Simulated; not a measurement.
# BRh₂, vacancy hop by nudged elastic band

input.yaml:

```yaml
crystal:
  lattice:
    - [5.418834, 0.0, 0.0]
    - [0.0, 7.958288, 0.0]
    - [0.0, 0.0, 7.438399]
  atoms:
    - { symbol: Rh, position: [0.16483113, 0.12403485, 0.57645541] }
    - { symbol: Rh, position: [0.32874426, 0.3729801, 0.07739234] }
    - { symbol: Rh, position: [0.66510301, 0.11846411, 0.92446476] }
    - { symbol: Rh, position: [0.8427615, 0.37222549, 0.42174243] }
    - { symbol: Rh, position: [0.02535773, 0.12758167, 0.19734624] }
    - { symbol: Rh, position: [0.4739438, 0.37441516, 0.69813195] }
    - { symbol: Rh, position: [0.52599094, 0.12615072, 0.29713422] }
    - { symbol: Rh, position: [0.97211727, 0.38153071, 0.79910893] }
    - { symbol: B, position: [0.73201509, 0.12620578, 0.59961098] }
    - { symbol: B, position: [0.76148617, 0.37822472, 0.1056772] }
    - { symbol: B, position: [0.22704875, 0.12335614, 0.90119888] }
    - { symbol: B, position: [0.26890944, 0.37169107, 0.40074558] }
    - { symbol: Rh, position: [0.16779826, 0.62338993, 0.58200733] }
    - { symbol: Rh, position: [0.33324371, 0.87668161, 0.07799753] }
    - { symbol: Rh, position: [0.66767909, 0.62342342, 0.92177226] }
    - { symbol: Rh, position: [0.82732476, 0.87741756, 0.41932408] }
    - { symbol: Rh, position: [0.02736063, 0.62653163, 0.19765395] }
    - { symbol: Rh, position: [0.52571025, 0.62277854, 0.2966251] }
    - { symbol: Rh, position: [0.97126091, 0.87687821, 0.80094221] }
    - { symbol: B, position: [0.73510958, 0.62275413, 0.59967941] }
    - { symbol: B, position: [0.77034333, 0.87804524, 0.10287109] }
    - { symbol: B, position: [0.23017799, 0.62745077, 0.90235674] }
    - { symbol: B, position: [0.2684431, 0.87634279, 0.39503578] }
kpoints:
  mp_grid: { grid: [3, 2, 2] }
magnetization:
  spin_polarized: false
scf:
  occupations: { method: cold, width: 0.15 }
hamiltonian:
  pseudopotentials: { kind: paw }
  xc: pbe
basis:
  ecutwfc: 420
neb:
  images: 3
  relax_end_points: true
  climbing: true
  f_tol: 0.1
  max_iterations: 40
  order_check: false
  final_atoms:
    - { symbol: Rh, position: [0.16483113, 0.12403485, 0.57645541] }
    - { symbol: Rh, position: [0.32874426, 0.3729801, 0.07739234] }
    - { symbol: Rh, position: [0.66510301, 0.11846411, 0.92446476] }
    - { symbol: Rh, position: [0.8427615, 0.37222549, 0.42174243] }
    - { symbol: Rh, position: [0.02535773, 0.12758167, 0.19734624] }
    - { symbol: Rh, position: [0.4739438, 0.37441516, 0.69813195] }
    - { symbol: Rh, position: [0.52599094, 0.12615072, 0.29713422] }
    - { symbol: Rh, position: [0.97211727, 0.38153071, 0.79910893] }
    - { symbol: B, position: [0.73201509, 0.12620578, 0.59961098] }
    - { symbol: B, position: [0.76148617, 0.37822472, 0.1056772] }
    - { symbol: B, position: [0.22704875, 0.12335614, 0.90119888] }
    - { symbol: B, position: [0.26890944, 0.37169107, 0.40074558] }
    - { symbol: Rh, position: [0.48130058, 0.88050758, 0.69833341] }
    - { symbol: Rh, position: [0.33324371, 0.87668161, 0.07799753] }
    - { symbol: Rh, position: [0.66767909, 0.62342342, 0.92177226] }
    - { symbol: Rh, position: [0.82732476, 0.87741756, 0.41932408] }
    - { symbol: Rh, position: [0.02736063, 0.62653163, 0.19765395] }
    - { symbol: Rh, position: [0.52571025, 0.62277854, 0.2966251] }
    - { symbol: Rh, position: [0.97126091, 0.87687821, 0.80094221] }
    - { symbol: B, position: [0.73510958, 0.62275413, 0.59967941] }
    - { symbol: B, position: [0.77034333, 0.87804524, 0.10287109] }
    - { symbol: B, position: [0.23017799, 0.62745077, 0.90235674] }
    - { symbol: B, position: [0.2684431, 0.87634279, 0.39503578] }
```

The command:

```bash
dft run input.yaml --threads 4 --pin off --max-ram 8192MiB --backend cpu --events-out ev --progress --plain --runs-dir out
```

Origin of the cell: a database entry, scaled a little.

The cell is 1×2×1 cells of BRh2 with one Rh taken out; atom 13 (Rh) hops into the empty site, 2.80 Å away before the end points are relaxed. All atoms were shaken by about 0.02 Å first.

Output (shortened):

```
SCF iter   1: F=—  HF=-97285.312348 eV  Δρ=9.29e-3  dr2=1.87e-1
SCF iter   2: F=—  HF=-97285.316076 eV  S|Δr|=    0.00e0  Δρ=4.39e-3  dr2=5.16e-2
SCF iter   3: F=—  HF=-97285.307971 eV  S|Δr|=    0.00e0  Δρ=1.09e-3  dr2=6.30e-3
[… 2 lines left out …]
SCF iter   6: F=—  HF=-97285.306216 eV  S|Δr|=    0.00e0  Δρ=2.91e-5  dr2=3.42e-6
SCF iter   7: F=—  HF=-97285.306216 eV  S|Δr|=    0.00e0  Δρ=1.06e-5  dr2=4.53e-7
SCF iter   8: F=-97285.306216 eV  HF=-97285.306216 eV  S|Δr|=    0.00e0  Δρ=3.93e-6  dr2=5.00e-8
NEB iter   1: max|band force component| = 3.283e0 eV/Å  barrier→ = 1.8401 eV  barrier← = 2.2830 eV  Δτ_max = 0.1729 Å  (48 SCF iters)
NEB iter   2: max|band force component| = 6.491e-1 eV/Å  barrier→ = 1.1016 eV  barrier← = 1.5444 eV  Δτ_max = 0.1200 Å  (28 SCF iters)
NEB iter   3: max|band force component| = 5.305e-1 eV/Å  barrier→ = 0.9127 eV  barrier← = 1.3555 eV  CI = image 2  Δτ_max = 0.1956 Å  (26 SCF iters)
NEB iter   4: max|band force component| = 2.275e-1 eV/Å  barrier→ = 0.8202 eV  barrier← = 1.2631 eV  CI = image 2  Δτ_max = 0.0787 Å  (27 SCF iters)
NEB iter   5: max|band force component| = 1.439e-1 eV/Å  barrier→ = 0.7773 eV  barrier← = 1.2201 eV  CI = image 2  Δτ_max = 0.1368 Å  (25 SCF iters)
NEB iter   6: max|band force component| = 1.281e-1 eV/Å  barrier→ = 0.7390 eV  barrier← = 1.1819 eV  CI = image 2  Δτ_max = 0.2000 Å  (25 SCF iters)
NEB iter   7: max|band force component| = 3.191e-1 eV/Å  barrier→ = 0.7266 eV  barrier← = 1.1695 eV  CI = image 2  Δτ_max = 0.0990 Å  (24 SCF iters)
NEB iter   8: max|band force component| = 9.909e-2 eV/Å  barrier→ = 0.7113 eV  barrier← = 1.1541 eV  CI = image 2  Δτ_max = 0.0875 Å  (26 SCF iters)
NEB iter   9: max|band force component| = 2.050e-1 eV/Å  barrier→ = 0.6987 eV  barrier← = 1.1416 eV  CI = image 2  Δτ_max = 0.0444 Å  (8 SCF iters)
NEB iter  10: max|band force component| = 1.047e-1 eV/Å  barrier→ = 0.6920 eV  barrier← = 1.1348 eV  CI = image 2  Δτ_max = 0.0441 Å  (23 SCF iters)
NEB iter  11: max|band force component| = 4.105e-2 eV/Å  barrier→ = 0.6865 eV  barrier← = 1.1293 eV  CI = image 2  Δτ_max = 0.0727 Å  (22 SCF iters)
NEB iter  12: max|band force component| = 2.126e-1 eV/Å  barrier→ = 0.6791 eV  barrier← = 1.1220 eV  CI = image 2  Δτ_max = 0.0892 Å  (8 SCF iters)
NEB iter  13: max|band force component| = 8.912e-2 eV/Å  barrier→ = 0.6756 eV  barrier← = 1.1184 eV  CI = image 2  Δτ_max = 0.0541 Å  (25 SCF iters)
NEB iter  14: max|band force component| = 2.596e-1 eV/Å  barrier→ = 0.6707 eV  barrier← = 1.1136 eV  CI = image 2  Δτ_max = 0.0272 Å  (8 SCF iters)
NEB iter  15: max|band force component| = 1.170e-1 eV/Å  barrier→ = 0.6701 eV  barrier← = 1.1129 eV  CI = image 2  Δτ_max = 0.0545 Å  (22 SCF iters)
NEB iter  16: max|band force component| = 4.884e-2 eV/Å  barrier→ = 0.6673 eV  barrier← = 1.1101 eV  CI = image 2  Δτ_max = 0.0000 Å  (24 SCF iters)
--- NEB band (5 images, 16 band iterations, 369 SCF iterations, 188 more in tests of the images' electronic states and relaxations of end points) ---
  forward barrier  = 0.667265 eV
  backward barrier = 1.110121 eV
  lagrangian_above_aufbau_ev (what the smearing adds, to first order; not taken off the barriers): saddle image +0.006229 eV, end points +0.018387 and -0.000876 eV
  climbing image's point = of an order that was not read
  energies are F+E_penalty+E_count in eV, relative to image 0
  image     s (Å)  Δ vs image 0  max|band force component| (eV/Å)
      0    0.0000      0.000000                                 —
      1    1.2220      0.593817                          2.785e-2
  *   2    2.4439      0.667265                          2.305e-2
      3    3.6728      0.283670                          4.884e-2
      4    4.9005     -0.442856                                 —
```

The converged band:

```csv
image,path over all atoms (Å),ΔF (eV),Rh x,y,z (Å)
0,0.00,0.000,0.49,5.03,4.62
1,1.22,0.594,1.03,5.26,4.60
2,2.44,0.667,1.48,5.86,4.50
3,3.67,0.284,2.11,6.64,4.65
4,4.90,-0.443,2.75,7.03,4.69
```

Highest image (2), forces in eV/Å:

```xyz
23
Lattice="5.419 0.000 0.000 0.000 7.958 0.000 0.000 0.000 7.438" Properties=species:S:1:pos:R:3:forces:R:3 pbc="T T T" image=2
Rh    0.555    0.825    4.737   -0.004    0.002    0.006
Rh    2.431    2.599    0.650   -0.011    0.001   -0.001
Rh    3.229    0.709    6.192    0.007   -0.004   -0.008
Rh    5.040    2.820    2.880    0.002   -0.006    0.001
Rh   -0.290    0.971    0.916   -0.009    0.003   -0.001
Rh    2.703    3.086    4.649    0.002    0.014    0.004
Rh    2.499    1.024    2.896   -0.002    0.003    0.013
Rh    5.633    3.160    6.471    0.001    0.014   -0.014
B     4.003    1.389    4.350    0.000    0.012   -0.007
B     4.429    3.161    0.784    0.005    0.008    0.007
B     1.167    1.064    6.796    0.008    0.002    0.006
B     1.688    3.022    2.729    0.010    0.005    0.004
Rh    1.475    5.864    4.501    0.003    0.006   -0.015
Rh    2.159    7.017    1.043   -0.001   -0.005   -0.001
Rh    3.318    5.067    6.590   -0.009    0.007    0.013
Rh    4.516    6.947    3.076   -0.015   -0.016    0.015
Rh    0.093    4.991    1.170    0.005   -0.005   -0.006
Rh    2.903    4.736    2.316   -0.004   -0.010    0.000
Rh    5.589    6.905    6.639   -0.003   -0.009   -0.003
B     3.374    5.095    4.365    0.010    0.012   -0.016
B     4.283    6.816    0.920   -0.003   -0.005    0.002
B     1.253    5.039    6.797   -0.003   -0.013    0.002
B     1.185    7.281    2.984    0.010   -0.014    0.000
```

Barrier of this path: 0.67 eV forwards, 1.11 eV backwards, after 16 band iterations.

Caveats: no moments, though an odd count or open d shells may carry them; the k mesh is coarse if the cell is a metal; a small cell with a neutral vacancy and no spin, whose shape can make like sites unlike; the cell is held at a rescaled volume, and strain moves barriers; the hop was drawn among near neighbours and need not be the easiest path; few images and a loose tolerance, and neither the top nor the ends were tested for their order; another atom moves far along the path.

It ran for 3.5 min on 4 threads of AMD EPYC 9R45 96-Core Processor (Zen 5), with other jobs on the host, peak memory 2.3 GiB, from the program's own first density.
